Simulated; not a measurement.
SbS: computed properties

Method: DFT PBE, scalar-relativistic, plane waves, PAW.

Plane waves to 420 eV, a k mesh through Γ of 12×10×6 on the computed 4-atom cell and Gaussian smearing (0.10 eV); no spin polarisation.

The structure is relaxed at this level of theory with its symmetry kept, and needn't be the ground state of this composition.

```
Sb S
1.0
     4.07046   -0.02141    0.01404
     0.02575    4.80819   -0.04172
     0.42335    0.96428   10.27271
Sb S
2 2
Direct
  0.25858 0.81419 0.42280
  0.74142 0.18581 0.57720
  0.76527 0.43200 0.36302
  0.23473 0.56800 0.63698
```

Q: Formation energy from the elements' standard states (uncorrected)?

A: -0.054 eV/atom.

Q: Kohn–Sham band gap?

A: none (metal).

Q: Density of states at the Fermi level?

A: 1.2 states/eV per cell.

Q: Orbital (Löwdin) character within 0.5 eV of the Fermi level?

A: Sb 5p 58 %, S 3p 32 %.

Q: Bader charge by site (e)?

A: Sb (2 in the cell) 0.76, S (2 in the cell) -0.76.

Spin-orbit coupling is left out, which matters for the bands of heavy elements. The cell holds layers, chains or molecules and no dispersion correction was added, so their binding is poorly described.

It was relaxed from a Materials Project cell. Löwdin shares on free-atom orbitals overweight diffuse shells.

Wall time of the runs with 4 atoms in the input, where recorded: PBE single point, 9.4 min; PBE cell relaxation, 28 min. They ran on one thread of AMD EPYC (Zen 3). The times give a sense of scale, and aren't a controlled comparison. The hosts were shared, and the program was a development build.
